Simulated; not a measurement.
# NiO2: elastic constants with PBE

The system is NiO2.

```
Ni O
1.0
     1.40213    0.80952    6.97429
    -1.40213    0.80952    6.97429
     0.00000   -1.61904    6.97429
Ni O
1 2
Direct
  0.00000 0.00000 0.00000
  0.37879 0.37879 0.37879
  0.62121 0.62121 0.62121
```

The cell comes from a database or a generator and needn't be the stable form of this composition.

| Item | Value |
| --- | --- |
| Program | unnamed code |
| Task | elastic constants |
| Functional | PBE |
| Potentials or basis | built-in PAW |
| Cutoff | 420 eV (not typed: the program's choice for these potentials) |
| k mesh | 8 × 8 × 8 |
| Occupations | gaussian, width 0.01 eV |
| Spin | collinear spin, ferromagnetic start |
| Starting moments | [1.0, 0.0, 0.0] μB |
| Atoms under strain | relaxed |

| Item | Value |
| --- | --- |
| Pressure | 1.0 GPa |
| Band gap on the k mesh | 1.31 eV, indirect (least direct gap 1.52 eV) |
| Net moment | 0.00 μB per cell |
| Absolute moment | 0.00 μB per cell |
| Voigt bulk modulus | 59 GPa |

Stress tensor (GPa, compression positive):
```
 1.51  0.00  0.00
 0.00  1.51  0.00
 0.00  0.00 -0.03
```

Levels at points of the mesh, in eV from the valence-band top:
Spin up:
| k point | band 12 | band 13 | band 14 | band 15 | band 16 | band 17 | band 18 | band 19 |
| --- | --- | --- | --- | --- | --- | --- | --- | --- |
| (0.00, 0.00, 0.00) | -1.19 | -0.89 | -0.89 | -0.11 | 2.42 | 2.42 | 6.90 | 10.41 |
| (0.00, 0.00, -0.50) | -1.65 | -1.56 | -1.47 | -0.88 | 1.78 | 2.31 | 12.11 | 12.59 |
| (0.00, -0.50, -0.50) | -1.65 | -1.56 | -1.47 | -0.88 | 1.77 | 2.31 | 12.34 | 12.83 |
| (-0.50, -0.50, -0.50) | -1.24 | -0.89 | -0.89 | -0.09 | 2.42 | 2.42 | 7.65 | 8.52 |
Spin down:
```
              k point  band 13  band 14  band 15  band 16  band 17  band 18
   (0.00, 0.00, 0.00)    -0.89    -0.89    -0.11     2.42     2.42     6.90
  (0.00, 0.00, -0.50)    -1.56    -1.47    -0.88     1.78     2.31    12.11
 (0.00, -0.50, -0.50)    -1.56    -1.47    -0.88     1.77     2.31    12.34
(-0.50, -0.50, -0.50)    -0.89    -0.89    -0.09     2.42     2.42     7.65
```

Elastic tensor in Voigt notation (GPa, in the Cartesian axes of the cell as first typed):
```
213  51   2   0   0   0
 51 213   2   0   0   0
  0   0   0   0   0   0
  0   0   0  -1   0   0
  0   0   0   0  -1   0
  0   0   0   0   0  81
```

Run time: 85 s on 2 threads of Arm Neoverse V2, with other jobs on the host, peak memory 0.61 GiB.

Caveat: the elastic tensor has a negative eigenvalue, so either the cell is unstable as it stands or the mesh is too thin; the pressure holds a Pulay correction of +0.6 GPa for the finite cutoff. Expect the measured gap to be larger: semilocal functionals such as PBE lack the derivative discontinuity.
